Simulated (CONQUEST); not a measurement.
**BAs under changes of volume**

One of the cells (13.626 Å³/atom); the others are scaled copies at fixed shape and fractional positions:

```
As B
1.0
     3.37785    0.00000    0.00000
     0.00000    3.37785    0.00000
     0.00000    0.00000    4.77700
As B
2 2
Direct
  0.00000 0.50000 0.25000
  0.50000 0.00000 0.75000
  0.00000 0.00000 0.00000
  0.50000 0.50000 0.50000
```

| Quantity | Value |
| --- | --- |
| Program | CONQUEST 1.3 |
| Functional | PBE |
| Potentials or basis | PseudoDojo NC PBE, DZP, grid of 32 × 32 × 48 points |
| k mesh | 8 × 8 × 6 |
| Occupations | fermi-dirac, width 0.05 eV |
| Spin | no spin polarisation |

```csv
volume (Å³/atom),energy over the lowest point (meV/atom),pressure (GPa),gap on the mesh (eV)
12.809,63.08,16.0,1.16
13.081,?,?,?
13.354,21.15,8.7,1.20
13.626,9.32,5.3,1.22
13.899,2.46,2.8,1.24
14.171,0.00,0.1,1.26
14.444,1.86,-2.2,1.28
```

Q: What does the run at 13.081 Å³/atom give?

A: Energy over the lowest point 38.99 meV/atom; pressure 12.3 GPa; gap on the mesh 1.18 eV.

Worked out: A Birch-Murnaghan fit of order 3 (a polynomial in V^(-2/3)) to the other rows has its minimum at 14.19 Å³/atom with B0 = V·E''(V) = 123 GPa and B' = 5.1. It gives 38.94 meV/atom at 13.081 Å³/atom, against the run's 38.99, and -dE/dV = 12.2 GPa, against 12.3. A straight line through the other rows of the gap, of slope 0.999 eV per unit of ln V, gives 1.18 eV, against the run's 1.18.

Energies are extrapolated to zero smearing.

Caveats: the basis of atomic orbitals isn't converged, which shifts pressures, moduli and gaps; the run breaks the cell's symmetry a little (some runs).

A mesh can miss the band edges. Spin-orbit coupling on As is left out.

Timing: 7 timed runs behind this (PBE equation of state) took 1.9 to 2.4 min of wall time each (median 2 min), on one thread of Intel Xeon Platinum 8375C (Ice Lake). Launch command: `Conquest`. The hosts were shared with other jobs, which can slow a run.
